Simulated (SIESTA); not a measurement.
**LuN under changes of volume**

One of the cells (13.803 Å³/atom); the others are scaled copies at fixed shape and fractional positions:

```
Lu N
1.0
     0.00000    2.39878    2.39878
     2.39878    0.00000    2.39878
     2.39878    2.39878    0.00000
Lu N
1 1
Cartesian
  0.0000 0.0000 0.0000
  2.3988 2.3988 2.3988
```

* Program: SIESTA 5.4.2
* Functional: PBE
* Potentials or basis: PseudoDojo 0.4 standard (PBE files)
* Basis: DZP (energy shift 0.002 Ry; radii capped at 9.5 bohr)
* Grid cutoff: 800 Ry
* Energy shift: 0.002 Ry
* k mesh: 10 × 10 × 10
* Occupations: fermi-dirac, width 0.05 eV
* Spin: no spin polarisation

```tsv
volume (Å³/atom)	energy over the lowest point (meV/atom)	pressure (GPa)
12.720	?	?
12.991	9.15	7.3
13.262	0.00	3.4
13.803	0.21	-3.3
14.074	8.19	-6.1
14.344	20.86	-8.8
```

**Question.** What does the run at 12.720 Å³/atom give?

**Answer.** Energy over the lowest point 24.96 meV/atom; pressure 11.3 GPa.

Worked out: A Birch-Murnaghan fit of order 3 (a polynomial in V^(-2/3)) to the other rows has its minimum at 13.52 Å³/atom with B0 = V·E''(V) = 169 GPa and B' = 4.3. It gives 25.35 meV/atom at 12.720 Å³/atom, against the run's 24.96, and -dE/dV = 11.8 GPa, against 11.3.

Energies are extrapolated to zero smearing.

Caveats: semicore shells carry a single zeta, which can move pressures by several GPa and volumes by a few percent; the basis of atomic orbitals isn't converged, which shifts pressures, moduli and gaps.

Time and hardware: 6 timed runs behind this (PBE single point; inputs of 2 atoms) needed 2.2 to 2.6 min of wall time each (median 2.5 min), on one thread of Intel Xeon Platinum 8488C (Sapphire Rapids). Launch command of the longest: `siesta LuN.fdf > LuN.out 2>&1`. The hosts were shared, so the times are rough.
